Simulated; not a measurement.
Crystal: MnAs.

```
As Mn
1.0
     3.71000    0.00000    0.00000
    -1.85500    3.21295    0.00000
     0.00000    0.00000    5.69100
As Mn
2 2
Cartesian
  1.8550 1.0710 4.2683
  0.0000 2.1420 1.4227
  0.0000 0.0000 2.8455
  0.0000 0.0000 0.0000
```

```yaml
Program: an electronic-structure code
Task: relaxation of cell and atoms
Functional: PBEsol
Potentials_or_basis: built-in PAW
Cutoff: "420 eV (not typed: the program's choice for these potentials)"
k_mesh: 8 × 8 × 5
Occupations: fermi-dirac, width 0.05 eV
Spin: collinear spin, ferromagnetic start
Starting_moments: "[0.0, 0.0, 4.0, 4.0] μB"
Hubbard_terms: Mn d U = 6 eV
```

At the start: volume 16.96 Å³/atom.

Problem. How do energy, volume and symmetry change on relaxing?

Solution. It ends after 8 steps and the volume is 19.58 Å³/atom (+15.5 %); space group P6_3/mmc (No. 194, to 0.05 Å); moment 8.10 μB per cell.

The path:
```csv
step,energy change (eV),largest force (eV/Å),volume (Å³)
1,0.0000,0.0000,67.84
2,-0.3844,0.0000,75.95
3,-0.4008,0.0000,77.77
4,-0.4015,0.0000,78.24
5,-0.4057,0.0000,78.24
6,-0.4058,0.0000,78.34
7,-0.4058,0.0000,78.34
8,-0.4058,0.0000,78.34
```

Final structure:
```yaml
crystal:
  lattice:
    - [3.85430, 0.00000, 0.00000]
    - [-1.92715, 3.33792, 0.00000]
    - [0.00000, 0.00000, 6.08886]
  atoms:
    - { symbol: As, position: [0.66667, 0.33333, 0.75000] }
    - { symbol: As, position: [0.33333, 0.66667, 0.25000] }
    - { symbol: Mn, position: [0.00000, 0.00000, 0.50000] }
    - { symbol: Mn, position: [0.00000, 0.00000, 0.00000] }
```

Caveat: the magnetic or orbital state may not be the lowest; the volume moved by over 15 %; the plane-wave basis is chosen anew once the cell has moved, so the energies of steps on either side of that aren't comparable; only a ferromagnetic start was run, and an antiferromagnetic order may lie lower in energy; the PAW data sets come from PBE, with cores solved anew for the run's functional, which leaves a small shift of forces and pressure; the U is typed as a test and isn't derived for this compound.

Cost: the PBEsol+U cell relaxation behind this (4 atoms in its input) took 54 s (wall time) on 2 threads of Arm Neoverse V2, with a peak memory of 0.51 GiB. The command was `dft run input.yaml --threads 2 --pin off --max-ram 5632MiB --backend cpu --events-out ev --progress --plain --runs-dir out`. The host was shared, and the program was a development build.
